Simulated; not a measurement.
B5W2:

```
W B
1.0
     1.50550    0.86920    7.11620
    -1.50550    0.86920    7.11620
     0.00000   -1.73840    7.11620
W B
2 5
Direct
  0.92500 0.92500 0.92500
  0.07500 0.07500 0.07500
  0.50000 0.50000 0.50000
  0.66700 0.66700 0.66700
  0.33300 0.33300 0.33300
  0.81400 0.81400 0.81400
  0.18600 0.18600 0.18600
```

The cell isn't the ideal one: strained by +2 %.

| Quantity | Value |
| --- | --- |
| Program | unnamed code |
| Task | relaxation of the atoms |
| Functional | PBE |
| Potentials or basis | built-in PAW |
| Cutoff | 420 eV (not typed: the program's choice for these potentials) |
| k mesh | 7 × 7 × 7 |
| Occupations | fermi-dirac, width 0.05 eV |
| Spin | no spin polarisation |

At the start: volume 7.98 Å³/atom.

**Question.** Where does the relaxation end?

**Answer.** Over 4 steps the energy falls by 5.5 meV/atom; space group R-3m (No. 166, to 0.05 Å).

The path:
```
step  energy change (eV)  largest force (eV/Å)
   1              0.0000                0.4663
   2             -0.0292                0.2566
   3             -0.0387                0.0098
   4             -0.0387                0.0098
```

Final structure:
```cif
data_structure
_symmetry_space_group_name_H-M 'P 1'
_symmetry_Int_Tables_number 1
_cell_length_a 7.3255
_cell_length_b 7.3255
_cell_length_c 7.3255
_cell_angle_alpha 23.719
_cell_angle_beta 23.719
_cell_angle_gamma 23.719
_cell_volume 55.87
loop_
_atom_site_label
_atom_site_type_symbol
_atom_site_fract_x
_atom_site_fract_y
_atom_site_fract_z
_atom_site_occupancy
W1 W 0.92359 0.92359 0.92359 1
W2 W 0.07641 0.07641 0.07641 1
B1 B 0.50000 0.50000 0.50000 1
B2 B 0.66902 0.66902 0.66902 1
B3 B 0.33098 0.33098 0.33098 1
B4 B 0.81481 0.81481 0.81481 1
B5 B 0.18519 0.18519 0.18519 1
```

Caveat: the thresholds are loose for stress.

Time and hardware: the PBE relaxation behind this (7 atoms in its input) took 1.4 s of wall time on 4 threads of AMD EPYC 9R45 (Zen 5), with a peak memory of 0.47 GiB. Launch command: `dft run input.yaml --threads 4 --pin off --max-ram 11264MiB --backend cpu --events-out ev --progress --plain --runs-dir out`. The host was shared, so the time is rough. The program was a development build.
